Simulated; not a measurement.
The system is SrCrO3.

```
Sr Cr O
1.0
     3.89320    0.00000    0.00000
     0.00000    3.89320    0.00000
     0.00000    0.00000    3.89320
Sr Cr O
1 1 3
Direct
  0.50000 0.50000 0.50000
  0.00000 0.00000 0.00000
  0.00000 0.00000 0.50000
  0.00000 0.50000 0.00000
  0.50000 0.00000 0.00000
```

The cell comes from a database or a generator and needn't be the stable form of this composition.

* Program: an electronic-structure code
* Task: single point
* Functional: PBE
* Potentials or basis: built-in PAW
* Cutoff: 420 eV (not typed: the program's choice for these potentials)
* k mesh: 7 × 7 × 7
* Occupations: fermi-dirac, width 0.05 eV
* Spin: collinear spin, ferromagnetic start
* Starting moments: [0.0, 3.0, 0.0, 0.0, 0.0] μB

On this cell: pressure -6.1 GPa; largest force zero by symmetry; net moment 2.00 μB per cell; site moments Sr +0.00; Cr +1.62; O +0.01 μB; band gap on the k mesh none (metal or under the smearing width).

The same run follows on a disturbed copy (atoms moved at random, drawn with an rms of 0.05 Å):

```
CELL_PARAMETERS angstrom
3.89320 0.00000 0.00000
0.00000 3.89320 0.00000
0.00000 0.00000 3.89320
ATOMIC_POSITIONS crystal
Sr 0.49802 0.50388 0.49744
Cr 0.99190 0.98372 0.00008
O 0.99550 0.99070 0.49853
O 0.99598 0.50205 0.00402
O 0.50019 0.00096 0.99794
```

Question: What changes?

Answer: The energy (extrapolated to zero smearing) moves by +1.6 meV/atom; pressure -5.5 GPa; largest force 0.216 eV/Å; net moment 2.00 μB per cell; site moments Sr +0.00; Cr +1.58; O +0.01 μB; band gap on the k mesh none (metal or under the smearing width).

Forces in eV/Å, atoms in the order of the input:
```
Sr  -0.055 -0.207  0.031
Cr  -0.014  0.089 -0.004
O    0.075  0.157  0.066
O    0.066 -0.044 -0.090
O   -0.072  0.005 -0.002
```

Stress tensor (GPa, compression positive):
```
-5.62  0.10 -0.01
 0.10 -5.14  0.05
-0.01  0.05 -5.73
```

Caveats: a cell with one magnetic atom can't hold antiferromagnetic order, which such compounds often take; semilocal functionals often make such compounds metallic where correlation or magnetic order opens a gap, which also shifts bond lengths.

Run times: of two timed runs behind this (PBE single point; inputs of 5 atoms), the shorter took 5.6 s of wall time and the longer 82 s, on 2 threads of Arm Neoverse N1. Launch command: `dft run input.yaml --threads 2 --pin off --max-ram 5120MiB --backend cpu --events-out ev --progress --plain --runs-dir out`. The hosts were shared with other jobs. The program was a development build.
